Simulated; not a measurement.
# AlCu: the effect of functional

AlCu:

```
CELL_PARAMETERS angstrom
2.93632 0.00000 0.00000
0.00000 2.93632 0.00000
0.00000 0.00000 2.93632
ATOMIC_POSITIONS crystal
Cu 0.50000 0.50000 0.50000
Al 0.00000 0.00000 0.00000
```

The cell comes from a database or a generator and needn't be the stable form of this composition.

The cell isn't the ideal one: volume scaled by 0.94.

Alike in all runs:

| Quantity | Value |
| --- | --- |
| Program | unnamed code |
| Task | single point |
| Potentials or basis | all-electron LAPW, scalar-relativistic |
| Basis error allowed | 0.001 eV/atom |
| k mesh | 9 × 9 × 9 |
| Occupations | fermi-dirac, width 0.05 eV |
| Spin | no spin polarisation |

```csv
functional,cutoff,pressure (GPa)
LDA,246 eV (chosen from the basis error),?
PBEsol,245 eV (chosen from the basis error),2.8
r2SCAN,245 eV (chosen from the basis error),3.1
```

Q: What does the run with functional LDA give?

A: Pressure -1.6 GPa.

Runs at the PBE level aren't shown here.

Wall-clock times with 2 atoms in the input: PBEsol single point, 6.3 s; LDA single point, 6.8 s; r2SCAN single point, 8.3 s. They ran on one thread of Intel Xeon at 2.7 GHz. The times give a sense of scale, and aren't a controlled comparison. The hosts were shared with other jobs. The program was a development build.
